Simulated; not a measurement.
**Er on a Mg site in MgO: two starts of the same cell**

Level of theory: PBEsol, collinear spin, scalar-relativistic; plane waves to 420 eV (PAW set soft_2), k-mesh 2×2×2 shifted by half a step.

The host crystal:

```
Mg O
1.0
     0.00000    2.10702    2.10702
     2.10702    0.00000    2.10702
     2.10702    2.10702    0.00000
Mg O
1 1
Cartesian
  0.0000 0.0000 0.0000
  2.1070 2.1070 2.1070
```

The dopant sits at (0.000, 0.000, 0.000) in fractions of that cell, in a supercell of 32 atoms (matrix rows [[1,-3,1],[1,1,-3],[1,1,1]]). Both runs start Er with the same moment, and its neighbours at different places; then the atoms relax.

```tsv
start	starting moment on Er (μB)	final moment along the start's (μB)	moment of the cell (μB)	4f electrons (Löwdin, with covalent weight)	nearest neighbours (Å)	gap on the mesh (eV)	carrier in a band of the host
first (2.11 Å to the neighbours)	3	2.16	2.30	11.8	6 O at 2.23	0.02	yes
second (2.13 Å to the neighbours)	3	2.16	2.30	11.8	6 O at 2.23	0.02	yes
```

Task: Which start ends lower?

Result: Neither: both end within 0.01 eV.

Caveats: 4f shell without a U, which puts 4f levels too near the Fermi level; a carrier lies in a band of the host or at its edge, so the energy may hold band filling; open f or d shells may hold a state above the lowest; the supercell is small; the atoms kept the symmetry of the start, so a distorted state could lie lower; a known weakness of the program can leave open 4f or 5f shells on a higher state.

Time and hardware: 7 of the runs behind this needed 0.78 to 38 s of wall time each (median 5 s), on 8 threads of Arm Neoverse V2. Of these: PBEsol single point (32 atoms), 1.6 s; PBEsol cell relaxation (2 atoms), 1.9 s; PBEsol phonon run, 5 s; PBEsol relaxation (3 runs, 32 atoms), 21 to 38 s each. The times give a sense of scale, and aren't a controlled comparison. The machines were shared, and the program was a development build.
